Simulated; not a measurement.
What DFT gives for LaNiO₃

```yaml
crystal:
  lattice:
    - [2.70164, -1.55979, 8.65358]
    - [-2.70164, 1.55979, 4.32679]
    - [2.70164, 4.67939, 0.00000]
  atoms:
    - { symbol: La, position: [0.25000, 0.25000, 0.00000] }
    - { symbol: La, position: [0.75000, 0.25000, 0.50000] }
    - { symbol: La, position: [0.25000, 0.75000, 0.50000] }
    - { symbol: La, position: [0.75000, 0.75000, 0.00000] }
    - { symbol: Ni, position: [0.00000, 0.00000, 0.00000] }
    - { symbol: Ni, position: [0.50000, 0.00000, 0.50000] }
    - { symbol: Ni, position: [0.00000, 0.50000, 0.50000] }
    - { symbol: Ni, position: [0.50000, 0.50000, 0.00000] }
    - { symbol: O, position: [0.02340, 0.70320, 0.77340] }
    - { symbol: O, position: [0.52340, 0.70320, 0.27340] }
    - { symbol: O, position: [0.47660, 0.79680, 0.77340] }
    - { symbol: O, position: [0.97660, 0.79680, 0.27340] }
    - { symbol: O, position: [0.25000, 0.25000, 0.45320] }
    - { symbol: O, position: [0.75000, 0.25000, 0.95320] }
    - { symbol: O, position: [0.47660, 0.29680, 0.72660] }
    - { symbol: O, position: [0.97660, 0.29680, 0.22660] }
    - { symbol: O, position: [0.02340, 0.20320, 0.72660] }
    - { symbol: O, position: [0.52340, 0.20320, 0.22660] }
    - { symbol: O, position: [0.25000, 0.75000, 0.04680] }
    - { symbol: O, position: [0.75000, 0.75000, 0.54680] }
```

Method: PBE, collinear spin; PAW, plane waves to 420 eV, 3×4×4 (shifted by 0.5, 0.5, 0.5 steps) mesh, fermi-dirac occupations (width 0.1 eV), atoms fixed.

The state carries no moments; the state need not be the lowest.

Metal or insulator?

It is a metal, with about 7.5 states/eV a cell as the mean within 0.25 eV of the Fermi level, mostly Ni d (61 %) and O p (32 %).

Where is the largest force?

The largest is on O18 (and as large on other atoms): 0.05 eV/Å, components (0.03, -0.04, 0.01). It makes 96° with the line to a nearest neighbour, Ni8 at 1.91 Å.

What does the stress say?

The pressure is 8.3 GPa (compression positive), so with the atoms held at these fractions the cell would first expand.

Is it stable against the elements?

-2.13 eV an atom against the elements' usual phases (free molecules for gases, crystals otherwise, with no correction for O₂ or N₂), so it is bound against them; other compounds may still compete. Relaxing would lower it.

Describe some of the short contacts.

Ni–O at 1.91 Å: least valence density 0.69 e/Å³ and ELF 0.22 there. La–O at 2.45 Å: least valence density 0.39 e/Å³ and ELF 0.21 there. These are pseudo-fields; inside the PAW spheres they differ from the all-electron ones.

How is the charge shared?

Bader charges in e: La +2.08, Ni +1.30, O -1.13. In the mean La gives up most and O takes most.

Origin: a database entry at a rescaled volume. Caveats: the k mesh is coarse if the cell is a metal; f levels without a U or exact exchange are poorly placed.

Run time: the run behind this (20 atoms in its input) took 1.9 min of wall time on 4 threads (processor not recorded). The program was a development build.
